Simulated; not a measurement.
# AlAs with a defect (O on an As site): a single-point run

The task is a single point on AlAs with a defect (O on an As site) that gives the gradients at the nuclei.

Program: an electronic-structure code. Level of theory: DFT, PBE, plane-wave PAW, default files, scalar-relativistic. These are calculated values, not measurements.

### Step 1. The structure to begin with

It takes space group F-43m (No. 216, cubic). Conventional cell: a = 16.982 Å, b = 16.982 Å, c = 16.982 Å, α = 90.00°, β = 90.00°, γ = 90.00°. Al (site symmetry 3m) has 1 O at 2.45 Å and 3 As at 2.45 Å in its first shell of neighbours. Around Al (site symmetry 2mm) lie 4 As at 2.45 Å. Al (site symmetry m) has 4 As at 2.45 Å in its first shell of neighbours. Al (site symmetry -43m) has 4 As at 2.45 Å in its first shell of neighbours. Al (site symmetry 3m) has 4 As at 2.45 Å in its first shell of neighbours. O (site symmetry -43m) has 4 Al at 2.45 Å in its first shell of neighbours. As (site symmetry m) is surrounded by 4 Al at 2.45 Å. As (site symmetry 3m) is surrounded by 4 Al at 2.45 Å. Only part of the 10 independent sites is listed.

The input asks for a charge of +1 e on the cell.

Structure file:

```
Al O As
1.0
     0.00000    8.49120    8.49120
     8.49120    0.00000    8.49120
     8.49120    8.49120    0.00000
Al O As
27 1 26
Direct
  0.00000 0.00000 0.00000
  0.00000 0.00000 0.33333
  0.00000 0.00000 0.66667
  0.00000 0.33333 0.00000
  0.00000 0.33333 0.33333
  0.00000 0.33333 0.66667
  0.00000 0.66667 0.00000
  0.00000 0.66667 0.33333
  0.00000 0.66667 0.66667
  0.33333 0.00000 0.00000
  0.33333 0.00000 0.33333
  0.33333 0.00000 0.66667
  0.33333 0.33333 0.00000
  0.33333 0.33333 0.33333
  0.33333 0.33333 0.66667
  0.33333 0.66667 0.00000
  0.33333 0.66667 0.33333
  0.33333 0.66667 0.66667
  0.66667 0.00000 0.00000
  0.66667 0.00000 0.33333
  0.66667 0.00000 0.66667
  0.66667 0.33333 0.00000
  0.66667 0.33333 0.33333
  0.66667 0.33333 0.66667
  0.66667 0.66667 0.00000
  0.66667 0.66667 0.33333
  0.66667 0.66667 0.66667
  0.08333 0.08333 0.08333
  0.08333 0.08333 0.41667
  0.08333 0.08333 0.75000
  0.08333 0.41667 0.08333
  0.08333 0.41667 0.41667
  0.08333 0.41667 0.75000
  0.08333 0.75000 0.08333
  0.08333 0.75000 0.41667
  0.08333 0.75000 0.75000
  0.41667 0.08333 0.08333
  0.41667 0.08333 0.41667
  0.41667 0.08333 0.75000
  0.41667 0.41667 0.08333
  0.41667 0.41667 0.41667
  0.41667 0.41667 0.75000
  0.41667 0.75000 0.08333
  0.41667 0.75000 0.41667
  0.41667 0.75000 0.75000
  0.75000 0.08333 0.08333
  0.75000 0.08333 0.41667
  0.75000 0.08333 0.75000
  0.75000 0.41667 0.08333
  0.75000 0.41667 0.41667
  0.75000 0.41667 0.75000
  0.75000 0.75000 0.08333
  0.75000 0.75000 0.41667
  0.75000 0.75000 0.75000
```

### Step 2. The run

File input.yaml:

```yaml
crystal:
  lattice:
    - [0.0, 8.4912, 8.4912]
    - [8.4912, 0.0, 8.4912]
    - [8.4912, 8.4912, 0.0]
  atoms:
    - { symbol: Al, position: [0.0, 0.0, 0.0] }
    - { symbol: Al, position: [0.0, 0.0, 0.3333333333] }
    - { symbol: Al, position: [0.0, 0.0, 0.6666666667] }
    - { symbol: Al, position: [0.0, 0.3333333333, 0.0] }
    - { symbol: Al, position: [0.0, 0.3333333333, 0.3333333333] }
    - { symbol: Al, position: [0.0, 0.3333333333, 0.6666666667] }
    - { symbol: Al, position: [0.0, 0.6666666667, 0.0] }
    - { symbol: Al, position: [0.0, 0.6666666667, 0.3333333333] }
    - { symbol: Al, position: [0.0, 0.6666666667, 0.6666666667] }
    - { symbol: Al, position: [0.3333333333, 0.0, 0.0] }
    - { symbol: Al, position: [0.3333333333, 0.0, 0.3333333333] }
    - { symbol: Al, position: [0.3333333333, 0.0, 0.6666666667] }
    - { symbol: Al, position: [0.3333333333, 0.3333333333, 0.0] }
    - { symbol: Al, position: [0.3333333333, 0.3333333333, 0.3333333333] }
    - { symbol: Al, position: [0.3333333333, 0.3333333333, 0.6666666667] }
    - { symbol: Al, position: [0.3333333333, 0.6666666667, 0.0] }
    - { symbol: Al, position: [0.3333333333, 0.6666666667, 0.3333333333] }
    - { symbol: Al, position: [0.3333333333, 0.6666666667, 0.6666666667] }
    - { symbol: Al, position: [0.6666666667, 0.0, 0.0] }
    - { symbol: Al, position: [0.6666666667, 0.0, 0.3333333333] }
    - { symbol: Al, position: [0.6666666667, 0.0, 0.6666666667] }
    - { symbol: Al, position: [0.6666666667, 0.3333333333, 0.0] }
    - { symbol: Al, position: [0.6666666667, 0.3333333333, 0.3333333333] }
    - { symbol: Al, position: [0.6666666667, 0.3333333333, 0.6666666667] }
    - { symbol: Al, position: [0.6666666667, 0.6666666667, 0.0] }
    - { symbol: Al, position: [0.6666666667, 0.6666666667, 0.3333333333] }
    - { symbol: Al, position: [0.6666666667, 0.6666666667, 0.6666666667] }
    - { symbol: O, position: [0.0833333333, 0.0833333333, 0.0833333333] }
    - { symbol: As, position: [0.0833333333, 0.0833333333, 0.4166666667] }
    - { symbol: As, position: [0.0833333333, 0.0833333333, 0.75] }
    - { symbol: As, position: [0.0833333333, 0.4166666667, 0.0833333333] }
    - { symbol: As, position: [0.0833333333, 0.4166666667, 0.4166666667] }
    - { symbol: As, position: [0.0833333333, 0.4166666667, 0.75] }
    - { symbol: As, position: [0.0833333333, 0.75, 0.0833333333] }
    - { symbol: As, position: [0.0833333333, 0.75, 0.4166666667] }
    - { symbol: As, position: [0.0833333333, 0.75, 0.75] }
    - { symbol: As, position: [0.4166666667, 0.0833333333, 0.0833333333] }
    - { symbol: As, position: [0.4166666667, 0.0833333333, 0.4166666667] }
    - { symbol: As, position: [0.4166666667, 0.0833333333, 0.75] }
    - { symbol: As, position: [0.4166666667, 0.4166666667, 0.0833333333] }
    - { symbol: As, position: [0.4166666667, 0.4166666667, 0.4166666667] }
    - { symbol: As, position: [0.4166666667, 0.4166666667, 0.75] }
    - { symbol: As, position: [0.4166666667, 0.75, 0.0833333333] }
    - { symbol: As, position: [0.4166666667, 0.75, 0.4166666667] }
    - { symbol: As, position: [0.4166666667, 0.75, 0.75] }
    - { symbol: As, position: [0.75, 0.0833333333, 0.0833333333] }
    - { symbol: As, position: [0.75, 0.0833333333, 0.4166666667] }
    - { symbol: As, position: [0.75, 0.0833333333, 0.75] }
    - { symbol: As, position: [0.75, 0.4166666667, 0.0833333333] }
    - { symbol: As, position: [0.75, 0.4166666667, 0.4166666667] }
    - { symbol: As, position: [0.75, 0.4166666667, 0.75] }
    - { symbol: As, position: [0.75, 0.75, 0.0833333333] }
    - { symbol: As, position: [0.75, 0.75, 0.4166666667] }
    - { symbol: As, position: [0.75, 0.75, 0.75] }
total_charge: 1
kpoints:
  mp_grid: { grid: [2, 2, 2] }
scf:
  occupations: { method: methfessel_paxton, width: 5.0 }
  max_iter: 50
hamiltonian:
  xc: pbe
  pseudopotentials: { kind: paw }
output:
  forces: true
  stress: true
  populations: true
  efg:
    quadrupole_moments_barn: { Al: 0.1466, O: -0.02558, As: 0.311 }
    contact_densities: true
```

The run is started by

```console
$ dft run input.yaml --threads 4 --pin off --max-ram 8192MiB --backend cpu --events-out ev --progress --plain --runs-dir out
```

What it wrote (excerpt; [...] marks lines left out):

```text
Warning: RAYON_NUM_THREADS=4 ignored (pool sized by the plan → 4); use --threads N
band count auto-derived: 706 (N_el = 476.0; filled up to band 238; 292 by the electrons, moments and atoms)
[...]
Pseudopotentials: kind: paw
Pseudopotential: Al, paw, valence charge 3, recommended cutoff 420 eV (normal), Al.paw
Pseudopotential: O, paw, valence charge 6, recommended cutoff 420 eV (normal), O.paw
Pseudopotential: As, paw, valence charge 15, recommended cutoff 420 eV (normal), As.paw
Functional definition: PBE
[...]
Crystal: 54 atoms, lattice volume = 1224.439 Å³
Basis set: ecut = 420 eV, 23973 PW (Γ), exchange–correlation on 162×162×162 points (8 copies of the dense FFT grid, shifted against one another)
Bands: 706, of which v1, the nominal top of the filled ones, is band 238 counted from 1 (237 counted from 0)
Symmetry: 24 space group operations
Space group: F-43m (ITA 216), of the structure as read, at distance tolerance 1.1e-4 Å
k-points: 3 of 8
[...]
SCF iter   1: F=—  HF=-141339.709676 eV  |F-HF|=—  |Δ(HF+E_count)|=         —  Δρ=9.22e-3  dr2=1.87e0  ethr=1.77e-3  ⟨swp⟩=10.0  Hψ=15247  notcnv=0
[...]
SCF iter  10: F=-141339.472172 eV  HF=-141339.472172 eV  |F-HF|=6.61e-8  |Δ(HF+E_count)|=   1.21e-7  S|Δr|=    0.00e0  Δρ=1.30e-6  dr2=9.21e-8  ethr=2.10e-11  ⟨swp⟩=11.3  Hψ=9735  notcnv=0
[...]
SCF converged after 10 iterations
[...]
            electrostatic potential = -4512.774743 V   contact ρ = 235497.587741 e/Å³
[...]
            electrostatic potential = -4512.774552 V   contact ρ = 235497.589252 e/Å³
--- Band table (eV) ---
[...]
--- Löwdin populations: 54 sites ---
  site symbol       q [e]
     0     Al      2.6143
     1     Al      2.6143
     2     Al      2.7097
     3     Al      2.6143
     4     Al      2.7080
     5     Al      2.7080
     6     Al      2.7097
     7     Al      2.7080
     8     Al      2.7097
     9     Al      2.6143
    10     Al      2.7080
    11     Al      2.7080
    12     Al      2.7080
    13     Al      2.7086
    14     Al      2.7080
    15     Al      2.7080
    16     Al      2.7080
    17     Al      2.7086
    18     Al      2.7097
    19     Al      2.7080
    20     Al      2.7097
    21     Al      2.7080
    22     Al      2.7080
    23     Al      2.7086
    24     Al      2.7097
    25     Al      2.7086
    26     Al      2.7086
    27      O      6.6301
    28     As     15.2366
    29     As     15.2366
    30     As     15.2366
    31     As     15.2373
    32     As     15.2366
    33     As     15.2366
    34     As     15.2366
    35     As     15.2375
    36     As     15.2366
    37     As     15.2373
    38     As     15.2366
    39     As     15.2373
    40     As     15.2373
    41     As     15.2372
    42     As     15.2366
    43     As     15.2372
    44     As     15.2372
    45     As     15.2366
    46     As     15.2366
    47     As     15.2375
    48     As     15.2366
    49     As     15.2372
    50     As     15.2372
    51     As     15.2375
    52     As     15.2372
    53     As     15.2375
  spilling = 0.000956 (of n_electrons = 476.000000)
```

It took 1.9 min on 4 threads of Arm Neoverse V2, shared host; peak memory 4.5 GiB.

### Step 3. Can this be trusted?

This run ends as converged, with warnings (slots ram shed). That alone doesn't make the input a sound one.

The suspect setting: scf.occupations.method is methfessel_paxton; scf.occupations.width is 5.0. Occupations are smeared over electronvolts, wider than many features of the bands.

The test: set scf.occupations.method to fermi_dirac and scf.occupations.width to 0.01.

### Step 4. A check with that setting changed

Other changes include scf.max_iter, output requests.

Changes to input.yaml since step 2:

```diff
@@ -64,4 +64,3 @@
 scf:
-  occupations: { method: methfessel_paxton, width: 5.0 }
-  max_iter: 50
+  occupations: { method: fermi_dirac, width: 0.01 }
 hamiltonian:
@@ -76 +75,5 @@
     contact_densities: true
+  write_density: true
+  write_potential: true
+  elf: true
+  volumetric_format: npy
```

The run is started by

```console
$ dft run input.yaml --threads 4 --pin off --max-ram 8192MiB --backend cpu --events-out ev --progress --plain --runs-dir out
```

From the output:

```text
[...]
Basis set: ecut = 420 eV, 23973 PW (Γ), exchange–correlation on 162×162×162 points (8 copies of the dense FFT grid, shifted against one another)
[...]
k-points: 3 of 8
[...]
SCF iter   1: F=—  HF=-141370.216254 eV  |F-HF|=—  |Δ(HF+E_count)|=         —  Δρ=4.15e-3  dr2=3.13e-1  ethr=1.77e-3  ⟨swp⟩=6.3  Hψ=3446  notcnv=0  defer=19
preconditioner: auto → Resta (q_TF=auto, 2.331 Å⁻¹)  ε∞=4.5  [insulator: Δε(μ)=0.909 eV  Ē_g=8.338 eV  σ=0.010 eV  W_gap=1.00  n_scr=258 (ndim 8)  ℏωp=15.5 eV  f_vac=0.004  D(μ)=0.00/eV (n_scr^D=0)  ε∞_Penn≈4.5]
SCF iter   2: F=—  HF=-141370.125459 eV  |F-HF|=—  |Δ(HF+E_count)|=   9.08e-2  Δρ=2.01e-3  dr2=7.78e-2  ethr=6.57e-5  ⟨swp⟩=3.0  Hψ=1743  notcnv=0  defer=141
[...]
SCF iter   8: F=—  HF=-141370.093519 eV  |F-HF|=—  |Δ(HF+E_count)|=   6.36e-8  Δρ=1.62e-6  dr2=4.60e-8  ethr=2.10e-11  ⟨swp⟩=14.7  Hψ=6841  notcnv=0
SCF iter   9: F=-141370.093519 eV  HF=-141370.093519 eV  |F-HF|=1.54e-9  |Δ(HF+E_count)|=   2.28e-8  Δρ=5.67e-7  dr2=6.37e-9  ethr=9.67e-12  ⟨swp⟩=7.0  Hψ=4548  notcnv=0
[...]
SCF converged after 9 iterations
Free energy (F): -141370.093519 eV
[...]
E sigma→0 (E₀):  -141370.093519 eV
Fermi energy:    6.542939 eV
[...]
  P = ⅓ Tr σ = 1.7627 GPa (17.627 kbar)
[...]
```

It took 38 s on 4 threads of Arm Neoverse V2, shared host; peak memory 4.8 GiB.

The printed gradients, by site:

| site | atoms | distance from the defect (Å) | V_zz (10²¹ V/m²) | η | C_Q (MHz) |
| --- | --- | --- | --- | --- | --- |
| O | 28 | 0.00 | 0.00 | – | 0 (¹⁷O) |
| Al1 | 1, 2, 4, 10 | 2.45 | 4.68 | 0.00 | 16.6 (²⁷Al) |
| As29 | 29, 30, 31, 33, … | 4.00 | 3.80 | 0.20 | 28.6 (⁷⁵As) |
| Al5 | 5, 6, 8, 11, … | 4.69 | -0.13 | 0.79 | -0.478 (²⁷Al) |
| As42 | 42, 44, 45, 50, … | 5.66 | -0.24 | 0.22 | -1.77 (⁷⁵As) |
| Al3 | 3, 7, 9, 19, … | 6.17 | -0.28 | 0.64 | -0.986 (²⁷Al) |
| As36 | 36, 48, 52, 54 | 6.93 | -0.69 | 0.00 | -5.18 (⁷⁵As) |
| As32 | 32, 38, 40, 41 | 6.93 | -0.61 | 0.00 | -4.56 (⁷⁵As) |
| Al18 | 18, 24, 26, 27 | 7.35 | 0.029 | 0.00 | 0.102 (²⁷Al) |
| Al14 | 14 | 7.35 | 0.00 | – | 0 (²⁷Al) |

Conventions: |V_zz| ≥ |V_yy| ≥ |V_xx|, η = (V_xx − V_yy)/V_zz, C_Q = eQV_zz/h. Quadrupole moments are those of Pyykkö's year-2017 table.

| run | ending | energy change | pressure (GPa) | gap (eV) | force (eV/Å) | cycles | time |
| --- | --- | --- | --- | --- | --- | --- | --- |
| first try | converged | +452.4 meV/atom (σ→0) | 2.9 | 1.14 | 1.73 | 10 | 1.9 min |
| second try | converged | 0 | 1.8 | 0.73 | 1.28 | 9 | 38 s |

### Step 5. Results

| quantity | value |
| --- | --- |
| first try | converged, 10 SCF cycles |
| fault in the input | smearing far too wide |
| second try | converged, 9 SCF cycles |
| energy (zero set by the potentials) | -141370.0935 eV |
| pressure | 1.76 GPa |
| gap on the mesh | 0.73 eV |
| largest force | 1.284 eV/Å |
| largest V_zz in size | 4.68 × 10²¹ V/m² at Al1 |

In words: Both runs converge, but the first lies +452.4 meV/atom from the second (σ→0 energies, a poor extrapolation at such a width); in the second, the pressure goes from 2.9 to 1.8 GPa, the gap on the mesh goes from 1.14 to 0.73 eV, the largest force goes from 1.73 to 1.28 eV/Å. The second, on usual settings, is the one to trust of the two, though its own convergence isn't tested here. The largest force in the second run is 1.284 eV/Å, so the atoms are not at their relaxed places.

The gaps are Kohn-Sham values of a semilocal functional, not quasiparticle or optical gaps. Such gaps usually fall short of the measured ones. In a charged cell the pressure and stress hold a term of the neutralising background, so they aren't those of the solid.
